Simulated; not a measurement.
## Contact densities of YSe against volume

```
Y Se
1.0
     0.00000    2.87838    2.87838
     2.87838    0.00000    2.87838
     2.87838    2.87838    0.00000
Y Se
1 1
Direct
  0.50000 0.50000 0.50000
  0.00000 0.00000 0.00000
```

Atom numbers follow the list: Y1, Se2.

Structure from Materials Project entry mp-2637 (possibly hypothetical), not relaxed further.

Spin polarisation is left out, and whether a magnetic state lies lower isn't shown here.

Theory: DFT, PBE, all-electron PAW with datasets made for the crystal, scalar-relativistic.

Numerical set-up: a Γ-centred 11×11×11 k mesh, Fermi–Dirac smearing of 0.03 eV, cutoff 220 eV (chosen by the program for this cell), no spin polarisation.

The contact density is the mean electron density over the nuclear volume; its changes follow the s electrons' response to bonding and compression. Changes below are taken from the unscaled cell, where it is 443952 e/Å³ at Y1, 262938 e/Å³ at Se2.

The datasets are made afresh for each cell, so very small changes are uncertain.

(1) Does compression raise or lower the contact density at Y1?

(2) Tabulate the changes with volume.

Answers

(1) It raises it, by 1.26 e/Å³ over the whole range.

(2) 
```tsv
V/V(cell)	P (GPa)	Δρ(0) Y1 (e/Å³)	Δρ(0) Se2 (e/Å³)
0.9405	6.2	0.67	-0.83
1.0000	0.6	0.00	0.00
1.0600	-3.6	-0.59	1.03
```

Timing: 3 timed runs behind this (inputs of 2 atoms) took 6.9 to 18 s of wall time each, on one thread (processor not recorded). The program was a development build.
